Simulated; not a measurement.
# Where the states of SnAu lie

```cif
data_structure
_symmetry_space_group_name_H-M 'P6_3/mmc'
_symmetry_Int_Tables_number 194
_cell_length_a 4.3140
_cell_length_b 4.3140
_cell_length_c 5.5120
_cell_angle_alpha 90.000
_cell_angle_beta 90.000
_cell_angle_gamma 120.000
_cell_volume 88.84
loop_
_atom_site_label
_atom_site_type_symbol
_atom_site_symmetry_multiplicity
_atom_site_Wyckoff_symbol
_atom_site_fract_x
_atom_site_fract_y
_atom_site_fract_z
_atom_site_occupancy
Sn1 Sn 2 c 0.33333 0.66667 0.25000 1
Au1 Au 2 a 0.00000 0.00000 0.00000 1
```

The runs use the primitive cell with vectors (4.314, 0.000, 0.000), (-2.157, 3.736, 0.000), (0.000, 0.000, 5.512) Å, to which the k mesh refers.

The structure is hexagonal, space group P6_3/mmc (No. 194). Conventional cell: a = 4.314 Å, b = 4.314 Å, c = 5.512 Å, α = 90.00°, β = 90.00°, γ = 120.00°. Sn (site symmetry -6m2) has 6 Au at 2.85 Å as nearest neighbours. Au (site symmetry -3m) has 2 Au at 2.76 Å and 6 Sn at 2.85 Å as nearest neighbours.

The cell comes from COD entry 9008883, which wasn't checked; take it as a given geometry. It is an old determination, and later ones may differ.

Spin–orbit coupling is left out, though it moves levels of the heavy atoms by tenths of an eV or more.

Computed with DFT, PBE, all-electron LAPW, scalar-relativistic.

Sampling and basis: a Γ-centred 10×10×7 k mesh, Fermi–Dirac smearing of 0.08 eV, basis error target 1 meV/atom, no spin polarisation.

States per eV and cell, averaged over 0.6 eV, from -9.4 to 6.0 eV, with energies (bin centres) from the Fermi level; empty bins are left out. The partial columns, the largest 5 alone, are projections on Löwdin-orthogonalised atomic shells (those that the program's projection atoms carry: the occupied ones and, for some elements, an empty d or f shell; other empty shells have no column), summed over atoms of an element. Weights on diffuse s and p shells depend on that basis and aren't pure angular character.

| E (eV) | total | Au 5d | Sn 5p | Sn 5s | Au 6s | Au 5s |
| --- | --- | --- | --- | --- | --- | --- |
| -9.2 | 1.13 | 0.12 | 0.18 | 0.55 | 0.27 | 0.00 |
| -8.6 | 1.89 | 0.40 | 0.17 | 1.06 | 0.24 | 0.00 |
| -8.0 | 2.21 | 0.71 | 0.10 | 1.31 | 0.06 | 0.00 |
| -7.4 | 0.78 | 0.44 | 0.09 | 0.14 | 0.10 | 0.00 |
| -6.8 | 1.51 | 1.11 | 0.14 | 0.11 | 0.13 | 0.00 |
| -6.2 | 6.06 | 4.59 | 1.13 | 0.07 | 0.24 | 0.00 |
| -5.6 | 6.64 | 5.44 | 0.91 | 0.06 | 0.19 | 0.00 |
| -5.0 | 9.64 | 8.59 | 0.59 | 0.13 | 0.27 | 0.00 |
| -4.4 | 6.21 | 5.26 | 0.37 | 0.22 | 0.31 | 0.00 |
| -3.8 | 3.53 | 2.97 | 0.26 | 0.18 | 0.09 | 0.00 |
| -3.2 | 1.69 | 0.75 | 0.47 | 0.32 | 0.10 | 0.00 |
| -2.6 | 1.11 | 0.33 | 0.44 | 0.20 | 0.10 | 0.00 |
| -2.0 | 1.49 | 0.30 | 0.87 | 0.18 | 0.09 | 0.00 |
| -1.4 | 1.94 | 0.39 | 1.20 | 0.19 | 0.10 | 0.00 |
| -0.8 | 1.74 | 0.38 | 0.98 | 0.21 | 0.11 | 0.00 |
| -0.2 | 1.33 | 0.20 | 0.80 | 0.19 | 0.07 | 0.00 |
| 0.4 | 1.67 | 0.21 | 1.03 | 0.22 | 0.09 | 0.00 |
| 1.0 | 1.31 | 0.16 | 0.80 | 0.13 | 0.13 | 0.00 |
| 1.6 | 1.67 | 0.17 | 1.04 | 0.14 | 0.18 | 0.00 |
| 2.2 | 1.61 | 0.14 | 0.97 | 0.12 | 0.21 | 0.00 |
| 2.8 | 1.62 | 0.11 | 0.95 | 0.09 | 0.28 | 0.00 |
| 3.4 | 1.80 | 0.11 | 1.07 | 0.06 | 0.28 | 0.01 |
| 4.0 | 2.23 | 0.10 | 1.20 | 0.05 | 0.45 | 0.01 |
| 4.6 | 2.96 | 0.10 | 1.50 | 0.04 | 0.68 | 0.02 |
| 5.2 | 1.69 | 0.03 | 0.77 | 0.01 | 0.45 | 0.01 |
| 5.8 | 1.25 | 0.01 | 0.25 | 0.01 | 0.15 | 0.00 |

Q: Where is the centre of the filled Au 5d states between -14 eV and the top of the filled states?

A: -5.06 eV from the Fermi level.

Timing: the run behind this (4 atoms in its input) took 3.8 min on one thread (processor not recorded). The program was a development build.
